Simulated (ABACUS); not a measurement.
Input of an ABACUS 3.10.1 run:

The input INPUT:

```
INPUT_PARAMETERS
suffix              NbW
calculation         scf
basis_type          pw
pseudo_dir          ./
symmetry            1
dft_functional      pbe
ecutwfc             82
pseudo_rcut         7
nspin               1
nbands              18
ks_solver           dav
smearing_method     fd
smearing_sigma      0.00367493
scf_thr             1e-08
scf_nmax            100
mixing_type         broyden
mixing_beta         0.7
cal_force           1
cal_stress          1
out_chg             1
out_pot             2
out_elf             1
```

STRU

```
ATOMIC_SPECIES
W 183.8400 W.upf
Nb 92.9064 Nb.upf

LATTICE_CONSTANT
1.8897261246

LATTICE_VECTORS
1.6174292500 -2.2736268592 0.0000000000
1.6174292500 2.2736268592 0.0000000000
0.0000000000 0.0000000000 4.5984946638

ATOMIC_POSITIONS
Direct

W
0.0
1
0.4916020000 0.5051060000 0.5036180000 1 1 1

Nb
0.0
1
-0.0025430000 0.0145110000 0.0031080000 1 1 1
```

The input KPT:

```
K_POINTS
0
Gamma
10 10 6 0 0 0
```

Potentials or basis: PseudoDojo NC SR 0.4.1 PBE standard, plane waves.

Launch:

```sh
$ OMP_NUM_THREADS=1 mpirun -np 4 abacus > log
```

(1) Estimate the band gap on the k mesh.

(2) Predict the pressure.

(3) Predict the largest force.

## Answers

(1) none (metal or under the smearing width).

(2) 0.6 GPa.

(3) 0.192 eV/Å.

The PBE single point behind this (2 atoms in its input) took 64 s on 4 MPI ranks of AMD EPYC 7R43 (Zen 3). The host was shared with other jobs.
